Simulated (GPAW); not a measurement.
# Ge (Fd-3m) in GPAW: further runs, part 3 of 4

GPAW 26.7.0. The steps go on from the part before.

### 4 Relaxation of cell and atoms, BLYP

File run.py:

```python
from ase.filters import FrechetCellFilter
from ase.io import read, write
from ase.optimize import LBFGS
from gpaw import GPAW, PW, setup_paths

setup_paths.insert(0, '.')

atoms = read('Ge.xyz')

calc = GPAW(mode=PW(600),
            xc='BLYP',
            kpts={'size': (8, 8, 8), 'gamma': True},
            occupations={'name': 'fermi-dirac', 'width': 0.05},
            nbands=11,
            convergence={'density': 1e-05, 'forces': 0.0001},
            eigensolver='davidson',
            maxiter=150,
            txt='gpaw.txt')
atoms.calc = calc
opt = LBFGS(FrechetCellFilter(atoms), trajectory='relax.traj', logfile='-')
done = opt.run(fmax=0.02, steps=100)
calc.write('gs.gpw')
write('result.traj', atoms)
print('Converged:', done)
print('Cell:', atoms.cell.cellpar().round(4))
print('Volume:', round(atoms.get_volume(), 4))
print(atoms.get_scaled_positions().round(5))
```

File Ge.xyz:

```xyz
2
Lattice="0.0000000000 2.8289100000 2.8289100000 2.8289100000 0.0000000000 2.8289100000 2.8289100000 2.8289100000 0.0000000000" Properties=species:S:1:pos:R:3 pbc="T T T"
Ge     4.2433650000      4.2433650000      4.2433650000
Ge     2.8289100000      2.8289100000      2.8289100000
```

Potentials or basis: PAW data sets generated in the run's folder for this functional, pw.

Launch:

```console
gpaw-setup -f BLYP Ge
OMP_NUM_THREADS=1 python run.py
```

gpaw.txt:

```text
__  _  _
 | _ |_)|_||  |
 |__||  | ||/\| - 26.7.0

Input parameters:
  mode=PW(ecut=600.0),
  convergence={'density': 1e-05, 'forces': 0.0001},
  eigensolver=Davidson(niter=2),
  kpts=MonkhorstPack(size=(8, 8, 8), gamma=True),
  maxiter=150,
  nbands=11,
  occupations=Occupations(name='fermi-dirac', width=0.05),
  xc=XC(name='BLYP')

Diagonalizing LCAO Hamiltonian
Converting LCAO to pw mode

           Ge

       Ge

Atoms  # Å, Bohr magnetons
|   | symbol |        x |        y |        z |    initial magnetic moments |
|---|--------|----------|----------|----------|-----------------------------|
| 0 |     Ge | 4.243365 | 4.243365 | 4.243365 | ( 0.0000,  0.0000,  0.0000) |
| 1 |     Ge | 2.828910 | 2.828910 | 2.828910 | ( 0.0000,  0.0000,  0.0000) |

Unit cell  # Å
| periodic |        x |        y |        z |  lengths |    angles |
|----------|----------|----------|----------|----------|-----------|
|      yes | 0.000000 | 2.828910 | 2.828910 | 4.000683 | 60.000000 |
|      yes | 2.828910 | 0.000000 | 2.828910 | 4.000683 | 60.000000 |
|      yes | 2.828910 | 2.828910 | 0.000000 | 4.000683 | 60.000000 |

Number of symmetries: 24
Symmetry operations  # r_c * U_cc + t_c -> r_c
|    | kind |            matrix            |
|----|------|------------------------------|
|  0 |  E   |  1, 0, 0,  0, 1, 0,  0, 0, 1 |
|  1 |  σ   |  1, 0, 0,  0, 0, 1,  0, 1, 0 |
|  2 |  σ   |  1, 0,-1,  0, 1,-1,  0, 0,-1 |
|  3 |  C3  |  1, 0,-1,  0, 0,-1,  0, 1,-1 |
|  4 |  C3  |  1,-1, 0,  0,-1, 1,  0,-1, 0 |
|  5 |  σ   |  1,-1, 0,  0,-1, 0,  0,-1, 1 |
|  6 |  σ   |  0, 1, 0,  1, 0, 0,  0, 0, 1 |
|  7 |  C3  |  0, 1, 0,  0, 0, 1,  1, 0, 0 |
|  8 |  C2  |  0, 1,-1,  1, 0,-1,  0, 0,-1 |
[... 124 lines left out ...]
SCF iterations
|iter     | |      energy | eigst |  dens |force |
|---------|-|-------------|-------|-------|------|
|iter:   1| |   -7.574216 | -0.35 |       |      |
|iter:   2| |   -7.569015 | -2.51 | -0.89 |      |
|iter:   3| |   -7.513867 | -2.45 | -0.91 |      |
|iter:   4| |   -7.515012 | -3.56 | -1.55 |      |
|iter:   5| |   -7.515070c| -4.71 | -2.17 |      |
|iter:   6| |   -7.515073c| -5.94 | -3.31 |      |
|iter:   7| |   -7.515073c| -6.80 | -3.72 |      |
|iter:   8| |   -7.515073c| -7.72c| -5.02c|      |
|iter:   9| |   -7.515073c| -8.57c| -5.52c|-16.27c|
[... 37 lines left out ...]
Stress tensor  # eV/Ang^3
|         x |         y |         z |
|-----------|-----------|-----------|
| -0.047523 |  0.000000 | -0.000000 |
|  0.000000 | -0.047523 |  0.000000 |
| -0.000000 |  0.000000 | -0.047523 |

Forces  # eV/Ang
|        x |       y |        z |
|----------|---------|----------|
|  0.00000 | 0.00000 |  0.00000 |  # Ge   0
| -0.00000 | 0.00000 | -0.00000 |  # Ge   1

Interpolating wave functions to new cell

           Ge

       Ge

Atoms  # Å, Bohr magnetons
|   | symbol |        x |        y |        z |    initial magnetic moments |
|---|--------|----------|----------|----------|-----------------------------|
| 0 |     Ge | 4.276100 | 4.276100 | 4.276100 | ( 0.0000,  0.0000,  0.0000) |
| 1 |     Ge | 2.850733 | 2.850733 | 2.850733 | ( 0.0000,  0.0000,  0.0000) |

Unit cell  # Å
| periodic |        x |         y |        z |  lengths |    angles |
|----------|----------|-----------|----------|----------|-----------|
|      yes | 0.000000 |  2.850733 | 2.850733 | 4.031546 | 60.000000 |
|      yes | 2.850733 | -0.000000 | 2.850733 | 4.031546 | 60.000000 |
|      yes | 2.850733 |  2.850733 | 0.000000 | 4.031546 | 60.000000 |

Number of symmetries: 24
Symmetry operations  # r_c * U_cc + t_c -> r_c
|    | kind |            matrix            |
|----|------|------------------------------|
|  0 |  E   |  1, 0, 0,  0, 1, 0,  0, 0, 1 |
|  1 |  σ   |  1, 0, 0,  0, 0, 1,  0, 1, 0 |
|  2 |  σ   |  1, 0,-1,  0, 1,-1,  0, 0,-1 |
|  3 |  C3  |  1, 0,-1,  0, 0,-1,  0, 1,-1 |
|  4 |  C3  |  1,-1, 0,  0,-1, 1,  0,-1, 0 |
|  5 |  σ   |  1,-1, 0,  0,-1, 0,  0,-1, 1 |
|  6 |  σ   |  0, 1, 0,  1, 0, 0,  0, 0, 1 |
|  7 |  C3  |  0, 1, 0,  0, 0, 1,  1, 0, 0 |
|  8 |  C2  |  0, 1,-1,  1, 0,-1,  0, 0,-1 |
[... 173 lines left out ...]
Stress tensor  # eV/Ang^3
|         x |         y |         z |
|-----------|-----------|-----------|
| -0.036179 | -0.000000 |  0.000000 |
| -0.000000 | -0.036179 |  0.000000 |
|  0.000000 |  0.000000 | -0.036179 |

Forces  # eV/Ang
|       x |       y |        z |
|---------|---------|----------|
| 0.00000 | 0.00000 | -0.00000 |  # Ge   0
| 0.00000 | 0.00000 | -0.00000 |  # Ge   1

Interpolating wave functions to new cell

           Ge

       Ge

Atoms  # Å, Bohr magnetons
|   | symbol |        x |        y |        z |    initial magnetic moments |
|---|--------|----------|----------|----------|-----------------------------|
| 0 |     Ge | 4.393548 | 4.393548 | 4.393548 | ( 0.0000,  0.0000,  0.0000) |
| 1 |     Ge | 2.929032 | 2.929032 | 2.929032 | ( 0.0000,  0.0000,  0.0000) |

Unit cell  # Å
| periodic |         x |        y |         z |  lengths |    angles |
|----------|-----------|----------|-----------|----------|-----------|
|      yes | -0.000000 | 2.929032 |  2.929032 | 4.142276 | 60.000000 |
|      yes |  2.929032 | 0.000000 |  2.929032 | 4.142276 | 60.000000 |
|      yes |  2.929032 | 2.929032 | -0.000000 | 4.142276 | 60.000000 |

Number of symmetries: 24
Symmetry operations  # r_c * U_cc + t_c -> r_c
|    | kind |            matrix            |
|----|------|------------------------------|
|  0 |  E   |  1, 0, 0,  0, 1, 0,  0, 0, 1 |
|  1 |  σ   |  1, 0, 0,  0, 0, 1,  0, 1, 0 |
|  2 |  σ   |  1, 0,-1,  0, 1,-1,  0, 0,-1 |
|  3 |  C3  |  1, 0,-1,  0, 0,-1,  0, 1,-1 |
|  4 |  C3  |  1,-1, 0,  0,-1, 1,  0,-1, 0 |
|  5 |  σ   |  1,-1, 0,  0,-1, 0,  0,-1, 1 |
|  6 |  σ   |  0, 1, 0,  1, 0, 0,  0, 0, 1 |
|  7 |  C3  |  0, 1, 0,  0, 0, 1,  1, 0, 0 |
|  8 |  C2  |  0, 1,-1,  1, 0,-1,  0, 0,-1 |
[... 174 lines left out ...]
Stress tensor  # eV/Ang^3
|         x |         y |         z |
|-----------|-----------|-----------|
| -0.004586 | -0.000000 | -0.000000 |
| -0.000000 | -0.004586 | -0.000000 |
| -0.000000 | -0.000000 | -0.004586 |

Forces  # eV/Ang
|        x |       y |       z |
|----------|---------|---------|
| -0.00000 | 0.00000 | 0.00000 |  # Ge   0
|  0.00000 | 0.00000 | 0.00000 |  # Ge   1

Interpolating wave functions to new cell

           Ge

       Ge

Atoms  # Å, Bohr magnetons
|   | symbol |        x |        y |        z |    initial magnetic moments |
|---|--------|----------|----------|----------|-----------------------------|
| 0 |     Ge | 4.412568 | 4.412568 | 4.412568 | ( 0.0000,  0.0000,  0.0000) |
| 1 |     Ge | 2.941712 | 2.941712 | 2.941712 | ( 0.0000,  0.0000,  0.0000) |

Unit cell  # Å
| periodic |         x |        y |        z |  lengths |    angles |
|----------|-----------|----------|----------|----------|-----------|
|      yes | -0.000000 | 2.941712 | 2.941712 | 4.160209 | 60.000000 |
|      yes |  2.941712 | 0.000000 | 2.941712 | 4.160209 | 60.000000 |
|      yes |  2.941712 | 2.941712 | 0.000000 | 4.160209 | 60.000000 |

Number of symmetries: 24
Symmetry operations  # r_c * U_cc + t_c -> r_c
|    | kind |            matrix            |
|----|------|------------------------------|
|  0 |  E   |  1, 0, 0,  0, 1, 0,  0, 0, 1 |
|  1 |  σ   |  1, 0, 0,  0, 0, 1,  0, 1, 0 |
|  2 |  σ   |  1, 0,-1,  0, 1,-1,  0, 0,-1 |
|  3 |  C3  |  1, 0,-1,  0, 0,-1,  0, 1,-1 |
|  4 |  C3  |  1,-1, 0,  0,-1, 1,  0,-1, 0 |
|  5 |  σ   |  1,-1, 0,  0,-1, 0,  0,-1, 1 |
|  6 |  σ   |  0, 1, 0,  1, 0, 0,  0, 0, 1 |
|  7 |  C3  |  0, 1, 0,  0, 0, 1,  1, 0, 0 |
|  8 |  C2  |  0, 1,-1,  1, 0,-1,  0, 0,-1 |
[... 124 lines left out ...]
SCF iterations
|iter     | |      energy | eigst |  dens |force |
|---------|-|-------------|-------|-------|------|
|iter:   1| |   -7.641131 |       |       |      |
|iter:   2| |   -7.640593 | -4.76 | -1.96 |      |
|iter:   3| |   -7.636450 | -3.92 | -1.98 |      |
|iter:   4| |   -7.636303 | -4.89 | -2.66 |      |
|iter:   5| |   -7.636292c| -5.40 | -3.02 |      |
|iter:   6| |   -7.636292c| -6.77 | -4.23 |      |
|iter:   7| |   -7.636293c| -7.68c| -4.64 |      |
|iter:   8| |   -7.636293c| -8.61c| -5.74c|      |
|iter:   9| |   -7.636293c| -9.55c| -6.21c|-15.81c|

Converged in 9 steps
Energy contributions relative to reference atoms: (reference = -114217.162707)
[... 34 lines left out ...]
Stress tensor  # eV/Ang^3
|         x |         y |         z |
|-----------|-----------|-----------|
| -0.000623 |  0.000000 | -0.000000 |
|  0.000000 | -0.000623 | -0.000000 |
| -0.000000 | -0.000000 | -0.000623 |

Forces  # eV/Ang
|        x |        y |       z |
|----------|----------|---------|
| -0.00000 | -0.00000 | 0.00000 |  # Ge   0
|  0.00000 | -0.00000 | 0.00000 |  # Ge   1

# Writing to gs.gpw (mode='')
```

Wall time 38 s (1 thread of Arm Neoverse V1, shared host); peak memory 0.18 GiB.

What came out:

```yaml
Free_energy: -7.6374 eV
Relaxed_volume: 25.46 Å³/atom
Relaxed_cell: a = 4.160 Å, b = 4.160 Å, c = 4.160 Å, α = 60.00°, β = 60.00°, γ = 60.00°
Space_group_after_relaxing_to_0.05_Å: Fd-3m (No. 227)
Energy_gained_by_relaxing: 60.6 meV/atom
Ionic_steps: 4
Pressure_after_relaxing: 0.1 GPa
Band_gap_on_the_k_mesh: none (metal or under the smearing width)
```

The path:
```csv
step,energy change (eV),largest force (eV/Å),pressure (GPa),volume (Å³)
1,0.0000,0.0000,7.61,45.28
2,-0.0442,0.0000,5.80,46.33
3,-0.1196,0.0000,0.73,50.26
4,-0.1212,0.0000,0.10,50.91
```

Final structure:
```xyz
2
Lattice="0.0000 2.9417 2.9417 2.9417 0.0000 2.9417 2.9417 2.9417 0.0000" Properties=species:S:1:pos:R:3 pbc="T T T"
Ge    4.4126    4.4126    4.4126
Ge    2.9417    2.9417    2.9417
```

Caveat: the real-space grid changes only in steps as the cell moves; the volume moved by +12 % from the deposited cell, more than functionals usually miss; this crystal is a semiconductor, whose small gap the functional closes, so the metal is an error of the method.

(Part 3 of 4 ends here.)
